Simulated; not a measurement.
Relaxed sheet of AlClO:

```xyz
6
Lattice="3.1524 0.0000 0.0000 0.0000 3.6362 0.0000 0.0000 0.0000 36.0328" Properties=species:S:1:pos:R:3 pbc="T T F"
Cl    0.0000    0.0000   15.5031
Al    1.5762    0.0000   17.1854
O     1.5762    1.8181   17.6254
O     0.0000    0.0000   18.4074
Al    0.0000    1.8181   18.8474
Cl    1.5762    1.8181   20.5297
```

Level of theory: DFT PBE+D3(BJ), scalar-relativistic, plane waves, PAW. Settings: cutoff 420 eV, Γ-centred mesh 8×6×1 on the computed 6-atom cell, Gaussian smearing of 0.02 eV; no spin polarisation. The sheet is isolated along c (Coulomb cut-off).

Atoms relax at each strain; stress is positive in compression. Unstrained: gap 5.88 eV, thickness 5.027 Å.

Task: How does it respond to biaxial strain of -4, -2, +2, +4, +7 %?

Result:
```csv
strain (%),ΔE (meV/cell),σxx (N/m),σyy (N/m),gap,thickness (Å)
-4,260.6,9.58,10.15,6.11 eV,5.148
-2,62.6,4.47,4.63,6.04 eV,5.084
+2,57.7,-3.96,-3.80,5.65 eV,4.975
+4,222.2,-7.46,-6.92,5.36 eV,4.928
+7,643.5,-11.92,-10.53,4.86 eV,4.865
```

Timing: 7 of the runs behind this (inputs of 6 atoms) took 11 to 75 s of wall time each (median 53 s), on 1 to 2 threads of Intel Xeon Platinum 8488C (Sapphire Rapids), where recorded. Some hosts were shared, and the program was a development build.
